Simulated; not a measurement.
BiClO:

```xyz
6
Lattice="3.8855 0.0000 0.0000 0.0000 3.8855 0.0000 0.0000 0.0000 7.3489" Properties=species:S:1:pos:R:3 pbc="T T T"
Bi    0.0000    1.9428    4.9308
Bi    1.9428    0.0000    2.4181
Cl    1.9428    0.0000    6.2671
Cl    0.0000    1.9428    1.0818
O     1.9428    1.9428    3.6745
O     0.0000    0.0000    3.6745
```

A run of the program on this cell left the log below. Logs are shortened: lines on timing, memory, paths and dates and some standing lists are left out, and cuts for length are marked.

```text
Warning: RAYON_NUM_THREADS=2 ignored (pool sized by the plan → 2); use --threads N
Engine: dft, x86_64-unknown-linux-gnu
Pseudopotentials: kind: paw
Pseudopotential: Bi, paw, valence charge 15, recommended cutoff 420 eV (normal), Bi.paw
Pseudopotential: Cl, paw, valence charge 7, recommended cutoff 420 eV (normal), Cl.paw
Pseudopotential: O, paw, valence charge 6, recommended cutoff 420 eV (normal), O.paw
Functional definition: PBE
  parameter kappa = 0.804
  parameter beta = 0.06672455060314922
  exchange = pbe_x(kappa = kappa, mu = beta*pi^2/3)
  correlation = pbe_c(beta = beta)
Crystal: 6 atoms, lattice volume = 110.948 Å³
Basis set: ecut = 420 eV, 2177 PW (Γ), exchange–correlation on 54×54×100 points (8 copies of the dense FFT grid, shifted against one another)
Bands: 34, of which v1, the nominal top of the filled ones, is band 28 counted from 1 (27 counted from 0)
Symmetry: 16 space group operations
Space group: P4/nmm (ITA 129), of the structure as read, at distance tolerance 4.8e-5 Å
k-points: 30 of 196
Non-local potential: Bi, projectors of the file, l = 0: 2, l = 1: 2, l = 2: 2, l = 3: 2
Non-local potential: Cl, projectors of the file, l = 0: 2, l = 1: 2, l = 2: 2
Non-local potential: O, projectors of the file, l = 0: 2, l = 1: 2, l = 2: 1
PAW form: soft (Blöchl's): semilocal exchange-correlation on the pseudo side does not see the compensation charge
PAW one-centre angular grid: Bi, 590 points (default); XC on 64 Gauss nodes
PAW one-centre angular grid: Cl, 110 points (default); XC on 64 Gauss nodes
PAW one-centre angular grid: O, 110 points (default); XC on 64 Gauss nodes
Initial density: superposition of atomic densities (neutral atoms: chi_scale 0, normalization atom), corrected by the library's trained network
Initial wavefunctions: pseudopotential atomic-orbital guess
Functional: x = pbe(κ = 0.804, μ = 0.2195149727645171), c = pbe(β = 0.06672455060314922)
SCF iter   1: F=—  HF=-28089.405179 eV  |F-HF|=—  |Δ(HF+E_count)|=         —  Δρ=1.38e-3  dr2=1.30e-3  ethr=1.77e-3  ⟨swp⟩=7.2  Hψ=4615  notcnv=0
preconditioner: auto → Resta (q_TF=auto, 2.434 Å⁻¹)  ε∞=3.5  [insulator: Δε(μ)=2.629 eV  Ē_g=16.754 eV  σ=0.012 eV  W_gap=1.00  n_scr=28 (ndim 8)  ℏωp=26.4 eV  f_vac=0.006  D(μ)=0.00/eV (n_scr^D=0)  ε∞_Penn≈3.5]
SCF iter   2: F=—  HF=-28089.405732 eV  |F-HF|=—  |Δ(HF+E_count)|=   5.53e-4  Δρ=7.65e-4  dr2=5.27e-4  ethr=2.32e-6  ⟨swp⟩=2.5  Hψ=2317  notcnv=0  defer=54
SCF iter   3: F=—  HF=-28089.406192 eV  |F-HF|=—  |Δ(HF+E_count)|=   4.60e-4  Δρ=2.35e-4  dr2=4.49e-5  ethr=9.41e-7  ⟨swp⟩=2.0  Hψ=1863  notcnv=0  defer=54
SCF iter   4: F=—  HF=-28089.406147 eV  |F-HF|=—  |Δ(HF+E_count)|=   4.46e-5  Δρ=9.63e-5  dr2=7.87e-6  ethr=8.02e-8  ⟨swp⟩=2.5  Hψ=1789  notcnv=0  defer=54
SCF iter   5: F=—  HF=-28089.406147 eV  |F-HF|=—  |Δ(HF+E_count)|=   9.45e-8  Δρ=1.32e-5  dr2=1.65e-7  ethr=1.41e-8  ⟨swp⟩=2.0  Hψ=1800  notcnv=0  defer=54
SCF iter   6: F=-28089.406147 eV  HF=-28089.406147 eV  |F-HF|=2.78e-9  |Δ(HF+E_count)|=   5.49e-8  Δρ=2.64e-6  dr2=6.65e-9  ethr=1.79e-10  ⟨swp⟩=12.8  Hψ=7501  notcnv=0
SCF 1 converged in 6 iterations: F = -28089.406147 eV  dr2 = 6.65e-9
  greatest PAW one-centre occupation: 0.991 electrons in one spin orbital (limit 2), on the Bi atom at site 1 (counted from 0), in its partial waves of l = 2
SCF converged after 6 iterations
Free energy (F): -28089.406147 eV
Harris-Foulkes:  -28089.406147 eV  (|F-HF|=2.78e-9)
Internal energy: -28089.406147 eV  (E = F + TS)
E sigma→0 (E₀):  -28089.406147 eV
Fermi energy:    9.257013 eV
--- Per-component energies (eV) ---
  E_band       = -195.379656
  E_kinetic    = 1276.467577
  E_local      = -4726.423057  (includes V_loc(G=0)·N_el)
  E_nonlocal   = 1282.346566
  E_hartree    = 1667.595116
  E_xc         = -667.860678
  E_vxc        = -724.924531  (∫ρ·V_xc dr)
  E_paw        = -22960.642687  (= ΣΔE_a)
  E_vpaw       = -638.041511  (= ΣTr[D̂ρ^β])
  E_aug_tail   = 0.004286  (compensation charges beyond the density's cutoff)
  E_ewald      = -3960.893269
  E_smearing   = -0.000000  (= −TS)
  E_closure    = 0.000000  (closes the sum)
  Σ components = -28089.406147   (vs F -28089.406147, Δ=0.00e0)
--- Forces (eV/Å), atoms counted from 1 ---
  atom   1  Bi     0.00000000     0.00000000     0.33724831
  atom   2  Bi     0.00000000     0.00000000    -0.33724831
  atom   3  Cl     0.00000000     0.00000000     0.02377421
  atom   4  Cl     0.00000000     0.00000000    -0.02377421
  atom   5  O      0.00000000     0.00000000     0.00000000
  atom   6  O      0.00000000     0.00000000     0.00000000
  max |Σ_I F_I| component: 0.00e0 eV/Å
--- Stress (GPa, compression-positive) ---
        4.243477       0.000000       0.000000
        0.000000       4.243477       0.000000
        0.000000       0.000000       4.013710
  P = ⅓ Tr σ = 4.1669 GPa (41.669 kbar)
--- Band table (eV; the first three rows and the last of 30) ---
  k-point 0: bands = ["-14.0241", "-13.8147", "-13.8147", "-13.8140", "-13.8036", "-13.7696", "-13.7559", "-13.7427", "-13.7427", "-13.7285", "-10.5099", "-7.9197", "-5.8197", "-5.4925", "-1.3390", "1.2038", "3.4340", "3.4340", "5.9473", "6.2776", "6.4138", "6.4138", "6.4681", "6.4681", "6.8654", "6.8654", "6.9528", "7.1883", "11.0672", "11.7670", "13.3115", "13.3115", "15.2137", "15.2137"]
  k-point 1: bands = ["-14.0241", "-13.8146", "-13.8146", "-13.8141", "-13.8034", "-13.7697", "-13.7559", "-13.7428", "-13.7428", "-13.7285", "-10.5076", "-7.9197", "-5.9391", "-5.3695", "-1.2790", "1.0759", "3.4503", "3.4503", "5.8266", "6.1206", "6.1206", "6.2767", "6.6291", "6.6291", "7.0014", "7.0014", "7.1942", "7.4112", "10.8104", "11.3919", "13.3204", "13.3204", "15.1364", "15.1364"]
  k-point 2: bands = ["-14.0241", "-13.8145", "-13.8145", "-13.8141", "-13.8033", "-13.7698", "-13.7559", "-13.7430", "-13.7430", "-13.7285", "-10.5054", "-7.9197", "-6.0205", "-5.2846", "-1.2128", "0.9448", "3.4673", "3.4673", "5.7311", "5.9762", "5.9762", "6.2761", "6.6553", "6.6553", "7.1233", "7.1233", "7.5298", "7.5539", "10.5745", "10.9884", "13.3304", "13.3304", "15.0587", "15.0587"]
  k-point 29: bands = ["-14.0065", "-13.9980", "-13.7935", "-13.7914", "-13.7457", "-13.7448", "-13.7434", "-13.7432", "-13.7426", "-13.7381", "-8.8477", "-8.6972", "-5.2164", "-5.1783", "-1.8260", "-1.6695", "3.2809", "3.4284", "4.7750", "5.4254", "5.6161", "5.8706", "6.0751", "6.1608", "6.6802", "6.7715", "7.1314", "7.2544", "12.1162", "12.5862", "13.8846", "14.1799", "14.5161", "14.6276"]
```

Question: What input gives this log?

Answer: Single point with PBE, no spin polarisation. The files as run (others can give the same):

input.yaml
```yaml
crystal:
  lattice:
    - [3.88551, 0.0, 0.0]
    - [0.0, 3.88551, 0.0]
    - [0.0, 0.0, 7.3489]
  atoms:
    - { symbol: Bi, position: [0.0, 0.5, 0.67096] }
    - { symbol: Bi, position: [0.5, 0.0, 0.32904] }
    - { symbol: Cl, position: [0.5, 0.0, 0.8528] }
    - { symbol: Cl, position: [0.0, 0.5, 0.1472] }
    - { symbol: O, position: [0.5, 0.5, 0.5] }
    - { symbol: O, position: [0.0, 0.0, 0.5] }
hamiltonian:
  xc: pbe
  pseudopotentials: { kind: paw }
kpoints:
  mp_grid: { grid: [7, 7, 4] }
scf:
  occupations: { method: gaussian, width: 0.012 }
output:
  forces: true
  stress: true
  eigenvalues: true
  write_density: true
  write_potential: true
  elf: true
  volumetric_format: npy
```

Potentials or basis: built-in PAW.
The run is started by
```sh
$ dft run input.yaml --threads 2 --pin off --max-ram 5632MiB --backend cpu --events-out ev --progress --plain --runs-dir out
```

Caveat: odd divisions of the mesh miss points on the zone boundary, where band edges often lie, so the gap on the mesh can be too wide; spin-orbit coupling is left out, which as a rule narrows the gap of such compounds by several tenths of an eV.

Time and hardware: a run of the PBE single point behind this (6 atoms in its input) took 1.9 s on 2 threads of Intel Xeon 6975P-C (Granite Rapids), with a peak memory of 0.48 GiB. The host was shared with other jobs. The program was a development build.
